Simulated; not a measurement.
# Hf3N4 (R-3m), random displacements

Theory: DFT PBEsol, scalar-relativistic, plane waves, PAW. Settings: plane waves to 420 eV, k-mesh 12×12×12 (Γ-centred), Gaussian smearing 0.05 eV. Spin–orbit coupling is left out, which matters for the heavy elements here. No spin polarisation. Energies are free energies at this smearing, counted from the undisturbed cell; pressure is positive in compression.

The starting cell (as given, not relaxed at this level, and it needn't be the usual structure):

```xyz
7
Lattice="1.7046 0.9841 8.4116 -1.7046 0.9841 8.4116 0.0000 -1.9683 8.4116" Properties=species:S:1:pos:R:3 pbc="T T T"
Hf    0.0000    0.0000    5.6019
Hf    0.0000    0.0000   19.6329
Hf    0.0000    0.0000    0.0000
N     0.0000    0.0000   15.6931
N     0.0000    0.0000   21.8972
N     0.0000    0.0000    3.3376
N     0.0000    0.0000    9.5416
```

The atoms are displaced (Å, in the unstrained cell):

```csv
atom,ux,uy,uz
Hf1,0.044,-0.046,-0.167
Hf2,0.165,0.028,-0.013
Hf3,-0.098,-0.146,-0.058
N4,-0.179,0.137,0.071
N5,0.041,-0.066,-0.007
N6,0.056,0.119,0.150
N7,-0.029,-0.027,0.025
```

Strain (Voigt, engineering shear): (0.0189, 0.0023, -0.0189, 0.0192, -0.0340, 0.0357).

Question: What are the energy change, the stress and the forces?

Answer: ΔE = 179.2 meV/atom; stress (xx, yy, zz, yz, xz, xy; compression positive) (-2.65, 1.17, 14.01, 0.32, 4.77, -6.41) GPa; gap on the mesh 1.42 eV.
```csv
atom,Fx (eV/Å),Fy,Fz
Hf1,0.92,-0.49,4.37
Hf2,-2.63,0.96,-0.34
Hf3,0.16,1.55,0.53
N4,0.40,-2.10,-1.03
N5,-0.73,1.08,0.02
N6,2.14,-1.76,-4.44
N7,-0.25,0.76,0.89
```

Cost: 1 run of about 5.5 core-minutes, on Intel Xeon 6975P-C (Granite Rapids) (shared hosts).